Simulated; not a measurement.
**Bi under changes of volume**

One of the cells (34.026 Å³/atom); the others are scaled copies at fixed shape and fractional positions:

```
Bi
1.0
     3.48860   -3.13258    0.00000
     3.48860    3.13258    0.00000
    -1.26023    0.00000    3.11355
Bi
2
Direct
  0.75306 0.75306 0.85738
  0.24694 0.24694 0.14262
```

This isn't the form of Bi at room conditions, which is rhombohedral.

```yaml
Program: an electronic-structure code
Functional: r2SCAN
Potentials_or_basis: all-electron LAPW, scalar-relativistic
Cutoff: 190 eV (chosen from the basis error)
Basis_error_allowed: 0.001 eV/atom
k_mesh: 6 × 6 × 9
Occupations: fermi-dirac, width 0.05 eV
Spin: no spin polarisation
```

```tsv
volume (Å³/atom)	energy over the lowest point (meV/atom)	pressure (GPa)	largest force (eV/Å)
31.984	11.83	2.7	0.053
32.665	3.29	1.4	0.086
33.345	0.00	0.2	0.118
34.026	1.33	-0.8	0.147
34.706	?	?	?
35.387	16.02	-2.6	0.201
36.067	28.51	-3.3	0.225
```

What does the run at 34.706 Å³/atom give?

Energy over the lowest point 6.84 meV/atom; pressure -1.7 GPa; largest force 0.175 eV/Å.

Worked out: A Birch-Murnaghan fit of order 3 (a polynomial in V^(-2/3)) to the other rows has its minimum at 33.48 Å³/atom with B0 = V·E''(V) = 53 GPa and B' = 4.6 at fixed shape and positions, which overstates the stiffness. It gives 6.82 meV/atom at 34.706 Å³/atom, against the run's 6.84, and -dE/dV = -1.7 GPa, against -1.7.

Energies are extrapolated to zero smearing.

Run times: 7 timed runs behind this (r2SCAN single point; inputs of 2 atoms) took 39 to 55 s of wall time each (median 45 s), on one thread of Intel Xeon at 2.7 GHz. Launch command: `dft run input.yaml --threads 1 --pin off --max-ram 3072MiB --backend cpu --events-out ev --progress --plain --runs-dir out`. The hosts were shared, so the times are rough. The program was a development build.
